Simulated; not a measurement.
## Computed properties of ZrSe3 (P2_1/m)

All numbers come from a PAW code. Calculated for a static, non-magnetic cell.

Structure: an 8-atom cell of ZrSe3 started from a crystallographic database, at its r2SCAN+rVV10 minimum. Zr has 8 Se at 2.73–2.90 Å; Se has 4 Zr at 2.73–2.90 Å; Se has 1 Se at 2.35 Å and 2 Zr at 2.74 Å; Se has 1 Se at 2.35 Å and 2 Zr at 2.76 Å.

Space group P2_1/m (No. 11). a = 5.457 Å, b = 3.764 Å, c = 9.480 Å, α = 90.00°, β = 97.62°, γ = 90.00°
```tsv
atom	site	symmetry	x	y	z
Zr	2e	m	0.2856	0.2500	0.6563
Se	2e	m	0.7631	0.2500	0.5548
Se	2e	m	0.4564	0.2500	0.1734
Se	2e	m	0.8850	0.2500	0.1678
```

Gaps on the r2SCAN+rVV10 cell, each the least over its mesh and the special points:

| level | k mesh | gap (eV) | kind | edges | least direct gap (eV) | rough cost |
| --- | --- | --- | --- | --- | --- | --- |
| LDA | 6×8×4 | 0.31 | indirect | (-0.104, 0, 0.016) → C₂–Y₂ (0.75) | 0.59 | 70 core-seconds |
| PBE | 6×8×4 | 0.39 | indirect | Y₂–Γ (0.80) → Y₂ | 0.68 | 100 core-seconds |
| r2SCAN | 6×8×4 | 0.66 | indirect | (-0.104, 0, 0.016) → Y₂ | 0.94 | 2.4 core-minutes |
| r2SCANh | 4×4×2 | 1.16 | indirect | (-0.104, 0, 0.016) → Y₂ | 1.46 | 18 core-minutes |
| HSE06 | 4×4×2 | 1.09 | indirect | (-0.104, 0, 0.016) → Y₂ | 1.42 | 13 core-minutes |
| PBE0 | 4×4×2 | 1.76 | indirect | (-0.104, 0, 0.016) → Y₂ | 2.09 | 13 core-minutes |

PBE: smearing of 0.02 eV; the others have fixed occupations.
Wave cutoffs: 420 eV, 500 eV (r2SCAN, r2SCANh).
Points off the special ones are mesh points or PBE's searched band edges, reused at the other levels.
Costs come from shared machines and give only the order; PBE's includes the band path. The runs had 4 threads of Arm Neoverse V1, with other jobs on the host.

HSE06 gives an indirect gap of 1.09 eV, from k = (-0.104, 0, 0.016) to Y₂; the least direct gap is 1.42 eV at B.

r2SCAN covers 38 % of the step from PBE to HSE06, while HSE06 needs about 5 times r2SCAN's cost (on a coarser mesh). All these functionals give a gap of the same kind, indirect.

Spin-orbit coupling is left out.

Coordinates of k points refer to the reciprocal vectors of the primitive cell of the runs.

The meshes of the hybrids are coarse, so their gaps aren't converged to the digits shown.
